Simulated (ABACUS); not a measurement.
# Ge: equation of state with PBE

The system is Ge.

```xyz
2
Lattice="0.0000 2.8289 2.8289 2.8289 0.0000 2.8289 2.8289 2.8289 0.0000" Properties=species:S:1:pos:R:3 pbc="T T T"
Ge    4.2434    4.2434    4.2434
Ge    2.8289    2.8289    2.8289
```

```
Program             : ABACUS 3.10.1
Task                : equation of state
Functional          : PBE
Potentials or basis : PseudoDojo NC SR 0.5 PBE standard
Cutoff              : 1361 eV
Density cutoff      : 5442 eV
Basis               : TZDP LCAO (the cutoffs set its grid)
k mesh              : 7 × 7 × 7
Occupations         : fermi-dirac, width 0.05 eV
Spin                : no spin polarisation
```

```
Equilibrium volume : 24.18 Å³/atom (rough: see the caveat)
Bulk modulus       : 53 GPa (rough)
```

Energy against volume, from the lowest point:
```csv
volume (Å³/atom),energy (meV/atom)
21.281,76.70
22.186,32.91
23.092,8.79
23.997,0.00
```

All runs of the series together: 16 s on 4 threads of AMD EPYC 9R45 (Zen 5), with other jobs on the host.

Caveat: the atomic orbitals were generated for these runs and aren't a published set; the minimum lies near or beyond the end of the volumes run; the basis of atomic orbitals isn't converged, which shifts pressures, moduli and gaps.
